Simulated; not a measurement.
Runs of the program on GaAs. The structure is hexagonal, space group P6_3mc (No. 186). Conventional cell: a = 3.994 Å, b = 3.994 Å, c = 6.586 Å, α = 90.00°, β = 90.00°, γ = 120.00°. As (site symmetry 3m) has 4 Ga at 2.45 to 2.46 Å as nearest neighbours. Ga (site symmetry 3m) has 4 As at 2.45 to 2.46 Å as nearest neighbours. Measurements of this composition are mostly on another form, of space group No. 216.

```csv
task,level,spin,cutoff (eV),points for each segment of the path,gap on the mesh (eV),pressure (GPa),largest force (eV/Å)
single point,PBE,off,250,-,0.41,3.6,0.01
band structure,BLYP,off,420,14,(a),(b),0.02
band structure,r2SCAN,"SOC, no magnetisation",500,14,0.86,0.0,0.01
band structure,SVWN5,off,420,14,0.24,(c),-
```

Alike in all rows: potentials or basis built-in PAW; cell as given; k mesh 8 × 8 × 4; smearing fermi-dirac 0.05 eV.

Q: Fill in the values left out.

A: (a) 0.31; (b) 6.3; (c) -2.4.

Caveats: the PAW data sets come from PBE, with cores solved anew for the run's functional, which leaves a small shift of forces and pressure (some runs); the pressure holds a Pulay correction of +48.9 GPa for the finite cutoff (some runs); the cutoff lies under the one recommended for these potentials (some runs).

A k mesh can miss the band edges, and rows without SOC leave out spin-orbit coupling on As, Ga.

Wall time of the runs with 4 atoms in the input: PBE single point, 2.4 s; BLYP band structure, 15 s; SVWN5 band structure, 22 s; r2SCAN band structure with spin-orbit coupling, 2.6 min. They ran on 2 threads of AMD EPYC 7R43 (Zen 3). This isn't a like-for-like benchmark. The hosts were shared with other jobs. The program was a development build.
